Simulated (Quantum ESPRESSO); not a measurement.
# NaBi (P1) in Quantum ESPRESSO: convergence with k mesh

Aim: find how far k mesh must go before the results for NaBi settle, at PBE. This setting moves, with any that are tied to it; all else stays.

All numbers are computed with Quantum ESPRESSO 7.5; they aren't measurements. Logs are shortened: lines on timing, memory, paths and dates and some standing lists are left out, and cuts for length are marked.

**1. The cell of the first run**

The typed cell holds 2 atoms: a = 3.405 Å, b = 3.405 Å, c = 4.867 Å, α = 90.00°, β = 90.00°, γ = 90.00°.

The cell comes from a database or a generator and needn't be the stable form of this composition.

The cell isn't the ideal one: atoms moved at random, drawn with an rms of 0.15 Å.

**2. With k mesh 1 × 1 × 1**

File pw.in:

```
&CONTROL
  calculation = 'scf'
  prefix = 'pwscf'
  outdir = './tmp'
  pseudo_dir = './pseudo'
  tprnfor = .true.
  tstress = .true.
  disk_io = 'nowf'
/
&SYSTEM
  ibrav = 0
  nat = 2
  ntyp = 2
  ecutwfc = 55
  ecutrho = 440
  nbnd = 19
  occupations = 'smearing'
  smearing = 'fd'
  degauss = 0.00999582
/
&ELECTRONS
  conv_thr = 4d-10
  electron_maxstep = 120
  mixing_beta = 0.5
/
ATOMIC_SPECIES
Bi   208.9804 Bi_pbe_v1.uspp.F.UPF
Na    22.9898 na_pbe_v1.5.uspp.F.UPF
CELL_PARAMETERS angstrom
   3.4052036200    0.0000000000    0.0000000000
   0.0000000000    3.4052036200    0.0000000000
   0.0000000000    0.0000000000    4.8671386200
ATOMIC_POSITIONS crystal
Bi     0.0660510000    0.0226760000   -0.0055960000
Na     0.5178500000    0.4996170000    0.4978580000
K_POINTS automatic
1 1 1 0 0 0
```

Potentials or basis: SSSP 1.3 efficiency PBE.

On the command line:

```
$ OMP_NUM_THREADS=1 pw.x -in pw.in > pw.out
```

Run time: 12 s. Hardware: 1 thread of Arm Neoverse V2, shared host; peak memory 0.23 GiB.

Results:

| Quantity | Value |
| --- | --- |
| Free energy | -3813.8920 eV |
| Pressure | 7.3 GPa |
| Largest force | 0.139 eV/Å |

**3. With k mesh 2 × 2 × 2**

Changes to pw.in since step 2:

```diff
@@ -36,2 +36,2 @@
 K_POINTS automatic
-1 1 1 0 0 0
+2 2 2 0 0 0
```

Potentials or basis: SSSP 1.3 efficiency PBE.

On the command line:

```
$ OMP_NUM_THREADS=1 pw.x -in pw.in > pw.out
```

It took 12 s on 1 thread of Arm Neoverse V2, shared host; peak memory 0.24 GiB.

What came out:

```yaml
Free_energy: -3819.4124 eV
Pressure: -1.7 GPa
Largest_force: 0.134 eV/Å
Band_gap_on_the_k_mesh: none (metal or under the smearing width)
```

**4. With k mesh 3 × 3 × 2**

Changes to pw.in since step 3:

```diff
@@ -36,2 +36,2 @@
 K_POINTS automatic
-2 2 2 0 0 0
+3 3 2 0 0 0
```

On the command line:

```
$ OMP_NUM_THREADS=1 pw.x -in pw.in > pw.out
```

Run time: 12 s. Hardware: 1 thread of Arm Neoverse V2, shared host; peak memory 0.24 GiB.

What came out:

```
Free energy            : -3818.8020 eV
Pressure               : 1.5 GPa
Largest force          : 0.173 eV/Å
Band gap on the k mesh : none (metal or under the smearing width)
```

**5. With k mesh 4 × 4 × 3**

Changes to pw.in since step 4:

```diff
@@ -36,2 +36,2 @@
 K_POINTS automatic
-3 3 2 0 0 0
+4 4 3 0 0 0
```

On the command line:

```
$ OMP_NUM_THREADS=1 pw.x -in pw.in > pw.out
```

Run time: 19 s. Hardware: 1 thread of Arm Neoverse V2, shared host; peak memory 0.25 GiB.

What came out:

| Item | Value |
| --- | --- |
| Free energy | -3818.3824 eV |
| Pressure | 2.3 GPa |
| Largest force | 0.158 eV/Å |
| Band gap on the k mesh | none (metal or under the smearing width) |

**6. With k mesh 5 × 5 × 4**

Changes to pw.in since step 5:

```diff
@@ -36,2 +36,2 @@
 K_POINTS automatic
-4 4 3 0 0 0
+5 5 4 0 0 0
```

Potentials or basis: SSSP 1.3 efficiency PBE.

On the command line:

```
$ OMP_NUM_THREADS=1 pw.x -in pw.in > pw.out
```

It took 30 s on 1 thread of Arm Neoverse V2, shared host; peak memory 0.27 GiB.

The run converged. Its results:

```yaml
Free_energy: -3818.4831 eV
Pressure: 1.8 GPa
Largest_force: 0.148 eV/Å
Band_gap_on_the_k_mesh: none (metal or under the smearing width)
```

**7. With k mesh 6 × 6 × 4**

Changes to pw.in since step 6:

```diff
@@ -36,2 +36,2 @@
 K_POINTS automatic
-5 5 4 0 0 0
+6 6 4 0 0 0
```

On the command line:

```
$ OMP_NUM_THREADS=1 pw.x -in pw.in > pw.out
```

It took 40 s on 1 thread of Arm Neoverse V2, shared host; peak memory 0.29 GiB.

It converged, with:

| Property | Result |
| --- | --- |
| Free energy | -3818.6480 eV |
| Pressure | 1.1 GPa |
| Largest force | 0.146 eV/Å |
| Band gap on the k mesh | none (metal or under the smearing width) |

**8. With k mesh 7 × 7 × 5**

Changes to pw.in since step 7:

```diff
@@ -36,2 +36,2 @@
 K_POINTS automatic
-6 6 4 0 0 0
+7 7 5 0 0 0
```

On the command line:

```
$ OMP_NUM_THREADS=1 pw.x -in pw.in > pw.out
```

Run time: 60 s. Hardware: 1 thread of Arm Neoverse V2, shared host; peak memory 0.32 GiB.

Results (log left out):

```yaml
Free_energy: -3818.6890 eV
Pressure: 1.0 GPa
Largest_force: 0.154 eV/Å
Band_gap_on_the_k_mesh: none (metal or under the smearing width)
```

**9. With k mesh 8 × 8 × 6**

Changes to pw.in since step 8:

```diff
@@ -36,2 +36,2 @@
 K_POINTS automatic
-7 7 5 0 0 0
+8 8 6 0 0 0
```

Potentials or basis: SSSP 1.3 efficiency PBE.

On the command line:

```
$ OMP_NUM_THREADS=1 pw.x -in pw.in > pw.out
```

Run time: 93 s. Hardware: 1 thread of Arm Neoverse V2, shared host; peak memory 0.38 GiB.

It converged, with:

| Item | Value |
| --- | --- |
| Free energy | -3818.6582 eV |
| Pressure | 1.0 GPa |
| Largest force | 0.153 eV/Å |
| Band gap on the k mesh | none (metal or under the smearing width) |

**10. With k mesh 10 × 10 × 7**

Changes to pw.in since step 9:

```diff
@@ -36,2 +36,2 @@
 K_POINTS automatic
-8 8 6 0 0 0
+10 10 7 0 0 0
```

Potentials or basis: SSSP 1.3 efficiency PBE.

On the command line:

```
$ OMP_NUM_THREADS=1 pw.x -in pw.in > pw.out
```

pw.out:

```text
This program is part of the open-source Quantum ESPRESSO suite
     for quantum simulation of materials; please cite
[... 6 lines left out ...]
     --------------------
     sticks:   dense  smooth     PW     G-vecs:    dense   smooth      PW
     Sum        1457     725    221                59429    21023    3531

     Using Slab Decomposition

     bravais-lattice index     =            0
     lattice parameter (alat)  =       6.4349  a.u.
     unit-cell volume          =     380.8522 (a.u.)^3
     number of atoms/cell      =            2
     number of atomic types    =            2
     number of electrons       =        24.00
     number of Kohn-Sham states=           19
     kinetic-energy cutoff     =      55.0000  Ry
     charge density cutoff     =     440.0000  Ry
     scf convergence threshold =      4.0E-10
     mixing beta               =       0.5000
     number of iterations used =            8  plain     mixing
     Exchange-correlation=  SLA  PW   PBX  PBC
                           (   1   4   3   4   0   0   0)

     celldm(1)=   6.434902  celldm(2)=   0.000000  celldm(3)=   0.000000
     celldm(4)=   0.000000  celldm(5)=   0.000000  celldm(6)=   0.000000

     crystal axes: (cart. coord. in units of alat)
               a(1) = (   1.000000   0.000000   0.000000 )
               a(2) = (   0.000000   1.000000   0.000000 )
               a(3) = (   0.000000   0.000000   1.429324 )

     reciprocal axes: (cart. coord. in units 2 pi/alat)
               b(1) = (  1.000000  0.000000  0.000000 )
               b(2) = (  0.000000  1.000000  0.000000 )
               b(3) = (  0.000000  0.000000  0.699632 )

     PseudoPot. # 1 for Bi read from file:
     Bi_pbe_v1.uspp.F.UPF
     Pseudo is Ultrasoft + core correction, Zval = 15.0
     Generated by new atomic code, or converted to UPF format
     Using radial grid of  899 points,  6 beta functions with:
                l(1) =   0
                l(2) =   0
                l(3) =   1
                l(4) =   1
                l(5) =   2
                l(6) =   2
     Q(r) pseudized with  6 coefficients,  rinner =    1.000   1.000   1.000
                                                       1.000   1.000

     PseudoPot. # 2 for Na read from file:
     na_pbe_v1.5.uspp.F.UPF
     Pseudo is Ultrasoft, Zval =  9.0
     Generated by new atomic code, or converted to UPF format
     Using radial grid of  819 points,  5 beta functions with:
                l(1) =   0
                l(2) =   0
                l(3) =   1
                l(4) =   1
                l(5) =   2
     Q(r) pseudized with  8 coefficients,  rinner =    1.250   1.250   1.250
                                                       1.250   1.250

     atomic species   valence    mass     pseudopotential
     Bi               15.00   208.98040     Bi( 1.00)
     Na                9.00    22.98980     Na( 1.00)

     No symmetry found

   Cartesian axes

     site n.     atom                  positions (alat units)
         1        Bi     tau(   1) = (   0.0660510   0.0226760  -0.0079985  )
         2        Na     tau(   2) = (   0.5178500   0.4996170   0.7116003  )

     number of k points=   352  Fermi-Dirac smearing, width (Ry)=  0.0100

     Number of k-points >= 100: set verbosity='high' to print them.

     Dense  grid:    59429 G-vectors     FFT dimensions: (  45,  45,  64)

     Smooth grid:    21023 G-vectors     FFT dimensions: (  32,  32,  45)

     Check: negative core charge=   -0.000002

     Initial potential from superposition of free atoms

     starting charge      22.9937, renormalised to      24.0000

     negative rho (up, down):  4.267E-02 0.000E+00
     Starting wfcs are   14 randomized atomic wfcs +    5 random wfcs

     Self-consistent Calculation

     iteration #  1     ecut=    55.00 Ry     beta= 0.50
     Davidson diagonalization with overlap
     ethr =  1.00E-02,  avg # of iterations =  7.2

     negative rho (up, down):  4.157E-02 0.000E+00

     total energy              =    -280.56974769 Ry
     estimated scf accuracy    <       0.57802262 Ry

     iteration #  2     ecut=    55.00 Ry     beta= 0.50
     Davidson diagonalization with overlap
     ethr =  2.41E-03,  avg # of iterations =  2.0
[... 60 lines left out ...]
     iteration #  9     ecut=    55.00 Ry     beta= 0.50
     Davidson diagonalization with overlap
     ethr =  8.20E-12,  avg # of iterations =  2.1

     negative rho (up, down):  4.302E-02 0.000E+00

     End of self-consistent calculation

     Number of k-points >= 100: set verbosity='high' to print the bands.

     the Fermi energy is     7.5991 ev

!    total energy              =    -280.66534361 Ry
     estimated scf accuracy    <          8.9E-11 Ry
     smearing contrib. (-TS)   =      -0.00360932 Ry
     internal energy E=F+TS    =    -280.66173429 Ry

     The total energy is F=E-TS. E is the sum of the following terms:
     one-electron contribution =    -126.72408778 Ry
     hartree contribution      =      73.98471117 Ry
     xc contribution           =     -79.01855818 Ry
     ewald contribution        =    -148.90379949 Ry

     convergence has been achieved in   9 iterations

     negative rho (up, down):  4.302E-02 0.000E+00

     Forces acting on atoms (cartesian axes, Ry/au):

     atom    1 type  1   force =    -0.00518607   -0.00257968    0.00136243
     atom    2 type  2   force =     0.00518607    0.00257968   -0.00136243

     Total force =     0.008415     Total SCF correction =     0.000001

     Computing stress (Cartesian axis) and pressure

     negative rho (up, down):  4.302E-02 0.000E+00
          total   stress  (Ry/bohr**3)                   (kbar)     P=       11.79
   0.00008477   0.00000517  -0.00000267           12.47        0.76       -0.39
   0.00000517   0.00009131  -0.00000132            0.76       13.43       -0.19
  -0.00000267  -0.00000132   0.00006431           -0.39       -0.19        9.46

=------------------------------------------------------------------------------=
   JOB DONE.
=------------------------------------------------------------------------------=
```

It took 2.7 min on 1 thread of Arm Neoverse V2, shared host; peak memory 0.5 GiB.

What came out:

- Free energy: -3818.6465 eV
- Pressure: 1.2 GPa
- Largest force: 0.153 eV/Å
- Band gap on the k mesh: none (metal or under the smearing width)

**11. Result**

```csv
k mesh,"energy less the tightest run, at zero smearing (meV/atom)",pressure (GPa),largest force (eV/Å),SCF cycles,CPU time (s),peak memory (GiB)
1 × 1 × 1,2483.48,7.32,0.139,15,12,0.23
2 × 2 × 2,-390.50,-1.75,0.134,10,12,0.24
3 × 3 × 2,-71.81,1.50,0.173,9,12,0.24
4 × 4 × 3,138.04,2.28,0.158,9,19,0.25
5 × 5 × 4,89.88,1.78,0.148,9,30,0.27
6 × 6 × 4,-0.97,1.08,0.146,9,40,0.29
7 × 7 × 5,-22.71,0.98,0.154,9,60,0.32
8 × 8 × 6,-6.23,1.00,0.153,9,93,0.38
10 × 10 × 7,0.00,1.18,0.153,9,160,0.5
```

Against the tightest run, the largest force stays within 0.005 eV/Å from 7 × 7 × 5 on. Not settled before the last step: the energy (to 1 meV/atom), the pressure (to 0.1 GPa). Meshes of other sizes hit other points, so gaps and Fermi surfaces needn't settle smoothly. The tightest run that finished is the yardstick and may itself not be fully converged.

Caveats: spin-orbit coupling is left out, which moves the levels of the heavy elements.
